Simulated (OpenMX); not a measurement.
## TaRu in OpenMX: convergence with ElectronicTemperature

Input of the first run (ElectronicTemperature 3000 K); the others differ in this setting and in those tied to it:

The input TaRu.dat:

```
System.CurrrentDirectory             ./
System.Name                          TaRu
DATA.PATH                            ./DFT_DATA13
level.of.stdout                      1
level.of.fileout                     0
Species.Number                       2
<Definition.of.Atomic.Species
  Ta  Ta7.0-s3p2d2           Ta_PBE13
  Ru  Ru7.0-s3p2d1           Ru_PBE13
Definition.of.Atomic.Species>

Atoms.Number                         2
Atoms.SpeciesAndCoordinates.Unit     FRAC
<Atoms.SpeciesAndCoordinates
    1  Ta    0.4989680000    0.5031750000    0.5031740000   6.500  6.500
    2  Ru   -0.0046990000    0.0086810000   -0.0024850000   7.000  7.000
Atoms.SpeciesAndCoordinates>

Atoms.UnitVectors.Unit               Ang
<Atoms.UnitVectors
     3.1870000000    0.0000000000    0.0000000000
     0.0000000000    3.1870000000    0.0000000000
     0.0000000000    0.0000000000    3.1870000000
Atoms.UnitVectors>

scf.XcType                           GGA-PBE
scf.SpinPolarization                 off
scf.ElectronicTemperature            3000.0
scf.energycutoff                     400.0
scf.maxIter                          100
scf.EigenvalueSolver                 band
scf.Kgrid                            7 7 7
scf.Mixing.Type                      rmm-diisk
scf.Init.Mixing.Weight               0.05
scf.Min.Mixing.Weight                0.001
scf.Max.Mixing.Weight                0.3
scf.Mixing.History                   25
scf.Mixing.StartPulay                8
scf.criterion                        1.0e-8
scf.stress.tensor                    on
MD.Type                              nomd
```

Potentials or basis: OpenMX 2013 PBE set, Ta7.0-s3p2d2, Ru7.0-s3p2d1, grid cutoff 400 Ry.

Launch:

```bash
$ openmx TaRu.dat -nt 1 > TaRu.std
```

The cell isn't the ideal one: atoms moved at random, drawn with an rms of 0.02 Å.

Hardware: 1 thread of Arm Neoverse V1, on a shared host.

Problem. The values tried are 3000 K, 2000 K, 1200 K, 800 K, 500 K, 300 K, 150 K, 75 K, loosest first. From which on does the pressure stay within 0.1 GPa of the tightest run that finished?

Solution. From 500 K on.

```csv
ElectronicTemperature,"energy less the tightest run, at zero smearing (meV/atom)",pressure (GPa),largest force (eV/Å),SCF cycles,CPU time (s),peak memory (GiB)
3000 K,-16.73,1.75,0.159,16,89,0.75
2000 K,-5.53,1.07,0.153,17,92,0.75
1200 K,-0.13,0.54,0.148,19,97,0.75
800 K,0.52,0.29,0.145,19,99,0.75
500 K,-0.11,0.12,0.141,19,100,0.75
300 K,-0.39,0.05,0.140,19,100,0.75
150 K,-0.13,0.06,0.139,20,100,0.75
75 K,0.00,0.09,0.138,20,100,0.75
```

Against the tightest run, the energy stays within 1 meV/atom from 1200 K on; the largest force stays within 0.005 eV/Å from 500 K on. The tightest run that finished is the yardstick and may itself not be fully converged.

Caveat, for the tightest run too: the basis of atomic orbitals isn't converged, which shifts pressures, moduli and gaps. The run has no spin-orbit coupling, so splittings on Ta are missing.
